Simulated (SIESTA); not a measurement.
# CrN under changes of volume

One of the cells (10.646 Å³/atom); the others are scaled copies at fixed shape and fractional positions:

```
CELL_PARAMETERS angstrom
0.00000 2.19986 2.19986
2.19986 0.00000 2.19986
2.19986 2.19986 0.00000
ATOMIC_POSITIONS crystal
Cr 0.75000 0.75000 0.75000
N 0.00000 0.00000 0.00000
```

The cell comes from a database or a generator and needn't be the stable form of this composition.

| Item | Value |
| --- | --- |
| Program | SIESTA 5.4.2 |
| Functional | LDA |
| Potentials or basis | PseudoDojo 0.4 standard (LDA files) |
| Basis | DZP (energy shift 0.003 Ry; two zetas on semicore shells) |
| Grid cutoff | 800 Ry |
| Energy shift | 0.003 Ry |
| k mesh | 8 × 8 × 8 |
| Occupations | fermi-dirac, width 0.05 eV |
| Spin | collinear spin, ferromagnetic start |
| Starting moments | [3.0, 0.0] μB |

| volume (Å³/atom) | energy over the lowest point (meV/atom) | pressure (GPa) | moment (μB per cell) |
| --- | --- | --- | --- |
| 10.007 | 0.00 | -4.2 | 1.44 |
| 10.220 | 8.05 | -8.6 | 1.55 |
| 10.433 | 22.22 | -12.9 | 1.62 |
| 10.646 | 41.87 | -16.4 | 1.69 |
| 10.859 | 65.96 | -19.4 | 1.78 |
| 11.072 | 93.47 | -22.0 | 1.88 |
| 11.285 | ? | ? | ? |

Task: What does the run at 11.285 Å³/atom give?

Result: Energy over the lowest point 124.10 meV/atom; pressure -24.6 GPa; moment 1.95 μB per cell.

Worked out: A Birch-Murnaghan fit of order 3 (a polynomial in V^(-2/3)) to the other rows has its minimum at 9.89 Å³/atom, just outside them, with B0 = V·E''(V) = 291 GPa and B' = 7.0. It gives 124.02 meV/atom at 11.285 Å³/atom, against the run's 124.10, and -dE/dV = -23.9 GPa, against -24.6. A parabola through the other rows of the moment, of slope 0.415 μB per Å³/atom there, extrapolates to 1.96 μB, against the run's 1.95.

Energies are extrapolated to zero smearing.

Caveats: the basis of atomic orbitals isn't converged, which shifts pressures, moduli and gaps; a cell with one magnetic atom can't hold antiferromagnetic order, which such compounds often take.

Time and hardware: 7 timed runs behind this (LDA single point; inputs of 2 atoms) took 2.2 to 2.8 min of wall time each (median 2.5 min), on one thread of Arm Neoverse V1. Launch command of the longest: `siesta < CrN.fdf > CrN.out 2>&1`. The hosts were shared with other jobs.
